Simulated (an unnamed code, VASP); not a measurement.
Two plane-wave programs on HfS2

Contents of INCAR:

```
SYSTEM = HfS2
  ALGO = Normal
  EDIFF = 1E-6
  ENCUT = 520
  GGA = PE
  ISIF = 2
  ISMEAR = 0
  LASPH = .TRUE.
  LCHARG = .FALSE.
  LREAL = .FALSE.
  LWAVE = .FALSE.
  NBANDS = 18
  NELM = 60
  PREC = Accurate
  SIGMA = 0.012
```

KPOINTS

```
k-points
0
G
  8 8 5
  0 0 0
```

File POSCAR:

```
HfS2
1.0
    3.6396641800      0.0000000000      0.0000000000
   -1.8198320900      3.1520416411      0.0000000000
    0.0000000000      0.0000000000      6.0555624700
Hf S
1 2
Direct
    0.0000000000      0.0000000000      0.0000000000
    0.3333333333      0.6666666667      0.2360479500
    0.6666666667      0.3333333333      0.7639520500
```

input.yaml

```yaml
crystal:
  lattice:
    - [3.63966418, 0.0, 0.0]
    - [-1.81983209, 3.1520416411, 0.0]
    - [0.0, 0.0, 6.05556247]
  atoms:
    - { symbol: Hf, position: [0.0, 0.0, 0.0] }
    - { symbol: S, position: [0.3333333333, 0.6666666667, 0.23604795] }
    - { symbol: S, position: [0.6666666667, 0.3333333333, 0.76395205] }
hamiltonian:
  xc: pbe
  pseudopotentials: { kind: paw }
kpoints:
  mp_grid: { grid: [8, 8, 5] }
scf:
  occupations: { method: gaussian, width: 0.012 }
output:
  forces: true
  stress: true
  eigenvalues: true
```

The cell is a database's computed one.

Alike in both runs: task single point; functional PBE; k mesh 8 × 8 × 5; occupations gaussian, width 0.012 eV; no spin polarisation.

|  | VASP | unnamed code |
| --- | --- | --- |
| version | VASP 6.6.1 | unnamed code |
| potentials or method | VASP PAW PBE potentials, release 64 (Hf_pv, S) | unnamed-code PAW |
| plane-wave cutoff (eV) | 520 | 420 |
| valence electrons in the cell | 22 | 38 |

|  | VASP | unnamed code | unnamed code less VASP |
| --- | --- | --- | --- |
| gap on the k mesh at the Fermi level (eV) | 1.22 | 1.20 | -0.017 |
| least direct gap on the mesh (eV) | 1.93 | 1.92 | -0.012 |
| pressure (GPa) | 1.3 | 1.9 | +0.56 |
| largest component of the traceless stress (GPa) | 0.65 | 0.56 | -0.088 |
| rms of the force components (eV/Å) | 0.070 | 0.102 | +0.0314 |

Atom by atom the forces differ by 0.031 eV/Å (rms over components). The two sets of potentials don't hold the same shells in valence.

Caveats: spin-orbit coupling is left out, which moves the levels of the heavy elements; this functional lacks dispersion, which binds the layers, so the pressure and a relaxed spacing across them are unreliable; an odd mesh through Γ misses points on the zone boundary, where band edges often lie (VASP); odd divisions of the mesh miss points on the zone boundary, where band edges often lie, so the gap on the mesh can be too wide (unnamed code). As with any semilocal functional, this PBE gap is likely too small.

Time and hardware:

- unnamed code: 9.4 s of wall time on 2 threads of an Intel Xeon at 2.5 GHz (Skylake/Cascade Lake), started by `dft run input.yaml --threads 2 --pin off --max-ram 5632MiB --backend cpu --events-out ev --progress --plain --runs-dir out`.

Each time is that of a single run on a host shared with other jobs, which can slow it. A run may also have computed things that aren't shown. The unnamed code was a development build. These times show the scale of the cost.
